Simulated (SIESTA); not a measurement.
The system is ZrO2.

```
Zr O
1.0
     5.14870    0.00000    0.00000
     0.00000    5.20230    0.00000
    -0.84776    0.00000    5.25516
Zr O
4 8
Direct
  0.27620 0.46030 0.70900
  0.72380 0.96030 0.79100
  0.72380 0.53970 0.29100
  0.27620 0.03970 0.20900
  0.06940 0.16850 0.84630
  0.93060 0.66850 0.65370
  0.93060 0.83150 0.15370
  0.06940 0.33150 0.34630
  0.44900 0.74410 0.97920
  0.55100 0.24410 0.52080
  0.55100 0.25590 0.02080
  0.44900 0.75590 0.47920
```

```yaml
Program: SIESTA 5.4.2
Task: relaxation of cell and atoms
Functional: xPBE
Potentials_or_basis: PseudoDojo 0.4 standard (PBE files)
Basis: DZP (energy shift 0.002 Ry)
Grid_cutoff: 800 Ry
Energy_shift: 0.002 Ry
k_mesh: 4 × 4 × 4
Occupations: fermi-dirac, width 0.05 eV
Spin: no spin polarisation
```

At the start: pressure 12.3 GPa; volume 11.73 Å³/atom.

Question: How do energy, volume and symmetry change on relaxing?

Answer: Over 7 steps the energy falls by 23.6 meV/atom and the volume is 12.36 Å³/atom (+5.4 %); space group P2_1/c (No. 14, to 0.05 Å).

Step by step:
```csv
step,energy change (eV),largest force (eV/Å),pressure (GPa),volume (Å³)
1,0.0000,0.3396,12.30,140.76
2,-0.2153,0.1515,5.42,144.55
3,-0.2763,0.0896,0.89,147.52
4,-0.2801,0.0634,0.08,148.14
5,-0.2830,0.0232,0.03,148.32
6,-0.2827,0.0319,-0.16,148.40
7,-0.2835,0.0110,0.03,148.36
```

Final structure:
```cif
data_structure
_symmetry_space_group_name_H-M 'P 1'
_symmetry_Int_Tables_number 1
_cell_length_a 5.2384
_cell_length_b 5.3014
_cell_length_c 5.4165
_cell_angle_alpha 90.000
_cell_angle_beta 99.498
_cell_angle_gamma 90.000
_cell_volume 148.36
loop_
_atom_site_label
_atom_site_type_symbol
_atom_site_fract_x
_atom_site_fract_y
_atom_site_fract_z
_atom_site_occupancy
Zr1 Zr 0.27646 0.45706 0.71032 1
Zr2 Zr 0.72354 0.95706 0.78968 1
Zr3 Zr 0.72354 0.54294 0.28968 1
Zr4 Zr 0.27646 0.04294 0.21033 1
O1 O 0.06838 0.16782 0.84577 1
O2 O 0.93162 0.66782 0.65423 1
O3 O 0.93162 0.83218 0.15423 1
O4 O 0.06838 0.33218 0.34577 1
O5 O 0.44992 0.74285 0.97874 1
O6 O 0.55009 0.24285 0.52126 1
O7 O 0.55009 0.25715 0.02126 1
O8 O 0.44992 0.75715 0.47874 1
```

Caveat: semicore shells carry a single zeta, which can move pressures by several GPa and volumes by a few percent; the potentials were made for another functional, which shifts forces and pressure; the basis of atomic orbitals isn't converged, which shifts pressures, moduli and gaps.

Time and hardware: the xPBE cell relaxation behind this (12 atoms in its input) took 28 min (wall time) on one thread of Arm Neoverse V1. The command was `siesta < ZrO2.fdf > ZrO2.out 2>&1`. The host was shared, so the time is rough.
